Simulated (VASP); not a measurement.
Input of a VASP 6.6.1 run:

INCAR

```
PREC = Accurate ; ENCUT = 520
EDIFF = 1E-6 ; ISMEAR = 0
SIGMA = 0.05 ; LREAL = False
LASPH = True ; NELM = 60
ALGO = Normal ; ISIF = 2
LWAVE = False ; LCHARG = False
GGA = PE
```

File KPOINTS:

```
Automatic mesh
0
Gamma
  8 7 5
```

Contents of POSCAR:

```
CaF2
1.0
    3.5325020000      0.0000000000      0.0000000000
    0.0000000000      4.1674390000      0.0000000000
    0.0000000000      0.0000000000      5.9777780000
Ca F
2 4
Cartesian
    0.0000000000      3.5632978705      1.2069791338
    0.0000000000      0.6041411295      4.1958681338
    1.7662510000      3.7938906052      2.8698176400
    0.0000000000      1.5286999740      2.0982479002
    0.0000000000      2.6387390260      5.0871369002
    1.7662510000      0.3735483948      5.8587066400
```

Potentials or basis: VASP PAW PBE potentials, release 64 (Ca_sv, F).

Run with:

```sh
$ cat potpaw_PBE.64/Ca_sv/POTCAR potpaw_PBE.64/F/POTCAR > POTCAR
$ mpirun -np 1 vasp_std > vasp.out
```

(1) Predict the band gap on the k mesh.

(2) Estimate the largest force.

Results:

(1) 6.26 eV, indirect (least direct gap 6.63 eV).

(2) 0.029 eV/Å.

Caveat: an odd mesh through Γ misses points on the zone boundary, where band edges often lie.

The PBE single point behind this (6 atoms in its input) needed 80 s of wall time on one MPI rank of AMD EPYC 9R45 (Zen 5). The host was shared with other jobs, which can slow a run.
